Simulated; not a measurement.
The cell below derives from a database structure.

Input and command of a plane-wave DFT calculation:

```yaml
crystal:
  lattice:
    - [5.8514888438, 0.0, 0.0]
    - [0.0, 3.5573823563, 0.0]
    - [0.0, 0.0, 6.8955777866]
  atoms:
    - { symbol: Mn, position: [0.9682744983, 0.75, 0.8275354818], spin: 2.96 }
    - { symbol: Mn, position: [0.5317255017, 0.25, 0.3275354818], spin: 2.96 }
    - { symbol: Mn, position: [0.4682744983, 0.75, 0.6724645182], spin: 2.96 }
    - { symbol: Mn, position: [0.0317255017, 0.25, 0.1724645182], spin: 2.96 }
    - { symbol: Si, position: [0.7577573885, 0.25, 0.6294641549] }
    - { symbol: Si, position: [0.2577573885, 0.25, 0.8705358451] }
    - { symbol: Si, position: [0.2422426115, 0.75, 0.3705358451] }
    - { symbol: Si, position: [0.7422426115, 0.75, 0.1294641549] }
    - { symbol: Ni, position: [0.1430489527, 0.25, 0.5588048847], spin: 0.22 }
    - { symbol: Ni, position: [0.6430489527, 0.25, 0.9411951153], spin: 0.22 }
    - { symbol: Ni, position: [0.3569510473, 0.75, 0.0588048847], spin: 0.22 }
    - { symbol: Ni, position: [0.8569510473, 0.75, 0.4411951153], spin: 0.22 }
basis:
  ecutwfc: 420
kpoints:
  mp_grid: { grid: [6, 10, 6] }
hamiltonian:
  xc: pbe
scf:
  occupations: { method: gaussian, width: 0.1 }
output:
  forces: true
  stress: true
  eigenvalues: true
  populations: true
  write_density: true
  write_potential: true
  elf: true
  volumetric_format: npy
magnetization:
  spin_polarized: true
relax:
  adjacent_minimum: "off"
  f_tol: 0.01
  max_steps: 80
  cell: { stress_tol: 0.05 }
```

```bash
dft run input.yaml --threads 4 --pin off --max-ram 8192MiB --backend cpu --events-out ev --progress --plain --runs-dir out
```

Processor: Arm Neoverse V2, 4 threads, on a host shared with other jobs.

**Question.** Estimate time, memory and problem size.

**Answer.** About 4.3 min, peak memory 2.1 GiB. It solves 97 bands at 96 k points (after reduction by symmetry) with about 2835 plane waves (on the last cell), in 39 SCF iterations over 4 ionic steps.
